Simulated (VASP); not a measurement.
Wanted: the native input for a VASP 6.6.1 run.

- Task: single point
- Functional: PBE
- Potentials or basis: VASP PAW PBE potentials, release 64 (As_GW, Al_GW)
- Cutoff: 450 eV
- k mesh: 6 × 6 × 6
- Occupations: gaussian, width 0.02 eV
- Spin: no spin polarisation
- Further INCAR settings: ALGO = Normal; EDIFF = 1e-06

The structure of AlAs lies in POSCAR:

```
AlAs
1.0
    0.0000000000      2.6484560000      2.6484560000
    2.6484560000      0.0000000000      2.6484560000
    2.6484560000      2.6484560000      0.0000000000
As Al
1 1
Direct
    0.0000000000      0.0000000000      0.0000000000
    0.5000000000      0.5000000000      0.5000000000
```

Measurements of this composition are mostly on another form, of space group No. 216.

The input as run:

INCAR

```
  PREC = Accurate
  ENCUT = 450
  EDIFF = 1E-6
  ISMEAR = 0
  SIGMA = 0.02
  LREAL = F
  LASPH = T
  NELM = 80
  ALGO = Normal
  ISIF = 2
  LWAVE = F
  LCHARG = F
  GGA = PE
```

KPOINTS

```
regular mesh
0
Gamma
  6 6 6
```

Potentials or basis: VASP PAW PBE potentials, release 64 (As_GW, Al_GW).

Launch:

```bash
$ cat potpaw_PBE.64/As_GW/POTCAR potpaw_PBE.64/Al_GW/POTCAR > POTCAR
$ mpirun -np 1 vasp_std > vasp.out
```

Results of the run:

| Property | Result |
| --- | --- |
| Pressure | 0.9 GPa |
| Band gap on the k mesh | none (metal or under the smearing width) |

It took 8.5 s on 1 thread of Intel(R) Xeon(R) Platinum 8488C (Sapphire Rapids) (shared host), peak memory 0.15 GiB.
